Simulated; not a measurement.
Runs of the program on SnSe2. It takes space group P-3m1 (No. 164, trigonal). The conventional cell has a = 3.811 Å, b = 3.811 Å, c = 6.136 Å, α = 90.00°, β = 90.00°, γ = 120.00°. Around Sn (site symmetry -3m) lie 6 Se at 2.68 Å. Se (site symmetry 3m) has 3 Sn at 2.68 Å as nearest neighbours.

| level | gap on the mesh (eV) | pressure (GPa) | relaxed volume (Å³/atom) |
| --- | --- | --- | --- |
| r2SCAN+D3(BJ) | 1.02 | 0.0 | 26.30 |
| r2SCAN | 1.02 | 0.0 | (a) |
| r2SCAN+D4 | 1.01 | 0.0 | 26.59 |
| r2SCAN+D3(BJ)+ATM | 1.01 | 0.0 | 26.54 |

Alike in all rows: task relaxation of cell and atoms; potentials or basis all-electron LAPW, scalar-relativistic; no spin polarisation; cell relaxed; k mesh 8 × 8 × 5; smearing fermi-dirac 0.05 eV; basis error allowed 0.002 eV/atom.

Task: Estimate the missing entries.

Result: (a) 27.80.

Caveats: spin-orbit coupling is left out, which moves the levels of the heavy elements; an odd mesh through Γ misses points on the zone boundary, where band edges often lie; the dispersion damping was fitted for another functional or another form of the correction (some runs).

A k mesh can miss the band edges, and the runs leave out spin-orbit coupling on Se, Sn.

Cost: 4 timed runs behind this (inputs of 3 atoms) took 63 to 87 s of wall time each, on 2 threads of Arm Neoverse V1. For example: r2SCAN+D3(BJ) cell relaxation, 63 s; r2SCAN+D4 cell relaxation, 67 s; r2SCAN cell relaxation, 87 s. The times give a sense of scale, and aren't a controlled comparison. The hosts were shared with other jobs. The program was a development build.
